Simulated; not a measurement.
Input and command of a plane-wave DFT calculation:

```yaml
crystal:
  lattice:
    - [-5.1379596508, 0.0, 0.0]
    - [-2.5689798254, -4.4496035812, 0.0]
    - [-5.1377027528, -2.9662540673, 9.2546231399]
  atoms:
    - { symbol: Li, position: [0.150525254, 0.150525254, 0.6254933937] }
    - { symbol: Li, position: [0.817175254, 0.817175254, 0.1254933937] }
    - { symbol: Li, position: [-0.016149746, -0.016149746, 0.3754933937] }
    - { symbol: Li, position: [0.317200254, 0.317200254, 0.8754933937] }
    - { symbol: Nb, position: [0.4323908853, 0.4323908853, 0.2026738058] }
    - { symbol: Nb, position: [0.7657408853, 0.7657408853, 0.7026738058] }
    - { symbol: Nb, position: [-0.0675841147, -0.0675841147, 0.9526738058] }
    - { symbol: Nb, position: [0.5990658853, 0.5990658853, 0.4526738058] }
    - { symbol: O, position: [0.0014723279, 0.3591849341, 0.7972792668] }
    - { symbol: O, position: [0.6681223279, 0.0258349341, 0.2972792668] }
    - { symbol: O, position: [-0.2526360678, 0.0014723279, 0.7972792668] }
    - { symbol: O, position: [0.4140139322, 0.6681223279, 0.2972792668] }
    - { symbol: O, position: [0.3591849341, -0.2526360678, 0.7972792668] }
    - { symbol: O, position: [0.0258349341, 0.4140139322, 0.2972792668] }
    - { symbol: O, position: [0.5014473279, 0.2473389322, 0.0472792668] }
    - { symbol: O, position: [-0.1652026721, 0.5806889322, 0.5472792668] }
    - { symbol: O, position: [0.2473389322, 0.8591599341, 0.0472792668] }
    - { symbol: O, position: [0.5806889322, 0.1925099341, 0.5472792668] }
    - { symbol: O, position: [0.8591599341, 0.5014473279, 0.0472792668] }
    - { symbol: O, position: [0.1925099341, -0.1652026721, 0.5472792668] }
basis:
  ecutwfc: 500
kpoints:
  mp_grid: { grid: [5, 5, 3] }
hamiltonian:
  xc: r2scan
scf:
  occupations: { method: gaussian, width: 0.05 }
output:
  forces: true
  stress: true
  eigenvalues: true
  write_density: true
  write_potential: true
  elf: true
  volumetric_format: npy
```

```bash
dft run input.yaml --threads 2 --pin off --max-ram 5120MiB --backend cpu --events-out ev --progress --plain --runs-dir out
```

Processor: Arm Neoverse V2, 2 threads, on a host shared with other jobs.

Question: Estimate time, memory and problem size.

Answer: About 93 s on 2 threads of Arm Neoverse V2 (shared host), peak memory 1.3 GiB. It solves 88 bands at 38 k points (the mesh reduced by symmetry) with about 5373 plane waves, in 10 SCF iterations.
